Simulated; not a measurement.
MgPd: pressure against volume per atom

All results are calculated. Periodic Kohn-Sham DFT of a crystal at fixed atoms; pressure and stress are positive in compression; the energy is the free energy less that of spherical unpolarised free atoms; site moments are those in the method's own spheres, positive along +z.

Cell of the first row (space group Pm-3m, No. 221):
```
CELL_PARAMETERS angstrom
3.09150 0.00000 0.00000
0.00000 3.09150 0.00000
0.00000 0.00000 3.09150
ATOMIC_POSITIONS crystal
Mg 0.00000 0.00000 0.00000
Pd 0.50000 0.50000 0.50000
```

Settings of every row: method frozen-core PAW; functional PBEsol; relativity scalar; k mesh 13x13x13; filling fermi-dirac; smearing width 0.08 eV; wave cutoff 420 eV; paw set soft_2.

Atom start moment: 0 on all atoms.

Limits: PAW files made with PBE; the cell comes from a prototype or a list of computed structures and needn't be the stable phase.

```csv
row,volume per atom (Å³),pressure (GPa)
1,14.774,5.874
2,15.394,0.981
3,15.708,-1.111
4,16.022,?
5,16.651,-6.145
```

Question: what pressure should row 4 give?

Worked fit of pressure. Take u = (V_r/V)^(2/3) − 1 with V_r = 15.551 Å³ an atom, which is twice the finite (Eulerian) strain; such expansions in the strain, on which the Birch-Murnaghan equation of state is built, carry the rest volume and the bulk modulus. The shown rows have u = 0.03476, 0.00679, -0.00667, -0.04454. Least squares give pressure = −0.0947 + 155.968 × u + 452.16 × u² GPa; a straight line predicts inner rows, each left out in turn, worse (root mean square 0.46 against 0.0084 GPa). The rows lie off it by 0.001, -0.004, 0.004, 0.000. The pressure vanishes at u = 0.0006, or V = 15.54 Å³ an atom, and there the bulk modulus at fixed shape and fractions is B = −V dP/dV = (2/3)(1 + u) dP/du = 104 GPa. The withheld row has u = -0.0197, so the fit gives −0.0947 + 155.968 × (-0.0197) + 452.16 × (-0.0197)² = -2.992 GPa.

The calculation gave -2.98 GPa. The fit lies 0.012 GPa (0.1 % of the column's range) below it; its largest miss of a shown row is 0.004 GPa.

Run times: 5 timed runs behind this (inputs of 2 atoms) took 2.3 to 8.7 s of wall time each (median 2.4 s), on one thread of Intel Xeon 6975P-C (Granite Rapids). Launch command: `dft run input.yaml --threads 1 --pin off --max-ram 2048MiB --backend cpu --events-out ev --progress --plain --runs-dir out`. The hosts were shared with other jobs. The program was a development build.
